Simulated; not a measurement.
# CdS: do the settings matter for the field gradients?

This input was run with an electronic-structure code:

```yaml
crystal:
  lattice:
    - [4.15, 0.0, 0.0]
    - [-2.075, 3.5940054257, 0.0]
    - [0.0, 0.0, 6.737]
  atoms:
    - { symbol: Cd, position: [0.3333333333, 0.6666666667, -0.0010291479] }
    - { symbol: Cd, position: [0.6666666667, 0.3333333333, 0.4989708521] }
    - { symbol: S, position: [0.3333333333, 0.6666666667, 0.3760291479] }
    - { symbol: S, position: [0.6666666667, 0.3333333333, 0.8760291479] }
kpoints:
  mp_grid: { grid: [5, 5, 3] }
scf:
  occupations: { method: fermi_dirac, width: 0.02 }
hamiltonian:
  xc: pbe
  pseudopotentials: { kind: paw }
output:
  forces: true
  stress: true
  populations: true
  efg: { quadrupole_moments_barn: { S: -0.0694 }, contact_densities: true }
```

It converged. Of its output the block on the nuclei alone is shown, without the SCF iterations, energies, forces and stress (one atom of each set):

```
--- PAW observables at the nuclei: V_zz in 10²¹ V/m², potentials from the cell's mean, atoms counted from 1 ---
  atom   1  Cd V_zz =    +0.328227   η = 0.0000   by run symmetry: allowed
            electrostatic potential = -7703.996062 V   contact ρ = 1035900.956097 e/Å³
  atom   3  S  V_zz =    +0.003143   η = 0.0000   by run symmetry: allowed   C_q = -0.0053 MHz
            electrostatic potential = -1633.485101 V   contact ρ = 19766.403697 e/Å³
```

(1) Can these gradients be trusted, and how do they compare with a run on standard settings?

## Answers

(1) Not as converged values. Against the standard input the change is `kpoints.mp_grid.grid`: [8, 8, 4] → [5, 5, 3]. A site carries the number of its first atom; V_zz in 10²¹ V/m².

```json
{"site": "Cd", "atom": "1", "V_zz standard": "0.29", "η standard": "0.00", "V_zz here": "0.33", "η here": "0.00"}
{"site": "S", "atom": "3", "V_zz standard": "-0.071", "η standard": "0.00", "V_zz here": "<0.005", "η here": "–"}
```

The largest change of V_zz is on S, from -0.071 to <0.005. In the changed run the k-mesh is coarser than the standard one, so its values aren't converged ones.

On the reference run: Without spin–orbit coupling (the program notes it for Cd) the gradients can shift by some per cent, and by up to a factor of two, as the program warns.

Of two timed runs behind this (inputs of 4 atoms), the shorter took 4.8 s of wall time and the longer 20 s, on one thread of Arm Neoverse V1. Launch command: `dft run input.yaml --threads 1 --pin off --max-ram 3072MiB --backend cpu --events-out ev --progress --plain --runs-dir out`. The hosts were shared with other jobs. The program was a development build.
